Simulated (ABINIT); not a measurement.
# DyTe: single point with PBE

The system is DyTe.

```xyz
2
Lattice="0.0000 3.0460 3.0460 3.0460 0.0000 3.0460 3.0460 3.0460 0.0000" Properties=species:S:1:pos:R:3 pbc="T T T"
Dy    0.0000    0.0000    0.0000
Te    3.0460    3.0460    3.0460
```

* Program: ABINIT 10.8.3 (patched build)
* Task: single point
* Functional: PBE
* Potentials or basis: JTH PAW PBE v2.0
* Cutoff: 544 eV
* k mesh: 8 × 8 × 8
* Occupations: fermi-dirac, width 0.05 eV
* Spin: collinear spin, ferromagnetic start
* Starting moments: [5.0, 0.0] μB
* Fine-grid cutoff: 1088.46 eV
* Exchange and correlation inside the PAW spheres: full angular mesh (pawxcdev 0, this build's default; the released program takes 1)

```yaml
Pressure: 5.3 GPa
Band_gap_on_the_k_mesh: none (metal or under the smearing width)
Net_moment: 4.45 μB per cell
Site_moments: Dy +4.50; Te -0.01 μB
Valence_electrons_inside_the_program's_atomic_spheres: Dy 17.69; Te 3.25
```

Levels at points of the mesh, in eV from the Fermi level:
Spin up:
```csv
k point,band 11,band 12,band 13,band 14,band 15,band 16,band 17,band 18,band 19,band 20
"(0.00, 0.00, 0.00)",-3.37,-2.55,-1.40,-1.40,-1.40,0.28,0.28,0.28,0.97,0.97
"(0.50, 0.00, 0.00)",-3.40,-3.03,-3.02,-3.02,-2.51,2.24,2.75,2.75,2.79,5.39
"(0.50, 0.50, 0.00)",-3.20,-3.03,-2.49,-2.43,-2.43,-1.52,1.68,2.05,3.63,3.63
```
Spin down:
| k point | band 8 | band 9 | band 10 | band 11 | band 12 | band 13 | band 14 | band 15 |
| --- | --- | --- | --- | --- | --- | --- | --- | --- |
| (0.00, 0.00, 0.00) | -2.16 | -0.46 | 0.48 | 0.48 | 0.48 | 0.53 | 0.53 | 0.53 |
| (0.50, 0.00, 0.00) | -3.79 | -0.41 | -0.10 | 0.00 | 0.00 | 0.73 | 0.73 | 0.89 |
| (0.50, 0.50, 0.00) | -2.97 | -1.41 | -0.33 | -0.03 | 0.09 | 0.09 | 0.77 | 0.94 |

It took 4.2 min on 1 thread of Arm Neoverse V1, with other jobs on the host, peak memory 0.22 GiB.

Caveat: the magnetic or orbital state may not be the lowest; spin-orbit coupling is left out, which moves the levels of the heavy elements; without U or exact exchange the f levels are misplaced, which can close gaps and shift moments and volumes. The state reached can hang on the start; a lower one may exist.
